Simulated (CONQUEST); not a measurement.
## LuPd3 under changes of volume

One of the cells (16.351 Å³/atom); the others are scaled copies at fixed shape and fractional positions:

```xyz
4
Lattice="4.0290 0.0000 0.0000 0.0000 4.0290 0.0000 0.0000 0.0000 4.0290" Properties=species:S:1:pos:R:3 pbc="T T T"
Lu    0.0000    0.0000    0.0000
Pd    0.0000    2.0145    2.0145
Pd    2.0145    0.0000    2.0145
Pd    2.0145    2.0145    0.0000
```

| Quantity | Value |
| --- | --- |
| Program | CONQUEST 1.3 |
| Functional | PBE |
| Potentials or basis | PseudoDojo NC PBE, DZP, grid of 40 × 40 × 40 points |
| k mesh | 7 × 7 × 7 |
| Occupations | fermi-dirac, width 0.05 eV |
| Spin | no spin polarisation |

| volume (Å³/atom) | energy over the lowest point (meV/atom) | pressure (GPa) |
| --- | --- | --- |
| 15.369 | 78.10 | 15.2 |
| 15.697 | ? | ? |
| 16.024 | 22.56 | 10.1 |
| 16.351 | 8.56 | 3.9 |
| 16.678 | 3.69 | 1.5 |
| 17.005 | 0.76 | 1.4 |
| 17.332 | 0.00 | -1.6 |

What does the run at 15.697 Å³/atom give?

Energy over the lowest point 48.38 meV/atom; pressure 14.3 GPa.

The energies don't lie on one smooth curve, so no fit is given. 

Energies are extrapolated to zero smearing.

Caveats: the basis of atomic orbitals isn't converged, which shifts pressures, moduli and gaps.

Timing: 7 timed runs behind this (PBE equation of state) took 82 s to 1.7 min of wall time each (median 90 s), on one thread of AMD EPYC 9R45 (Zen 5). Launch command: `OMP_NUM_THREADS=1 Conquest`. The hosts were shared with other jobs.
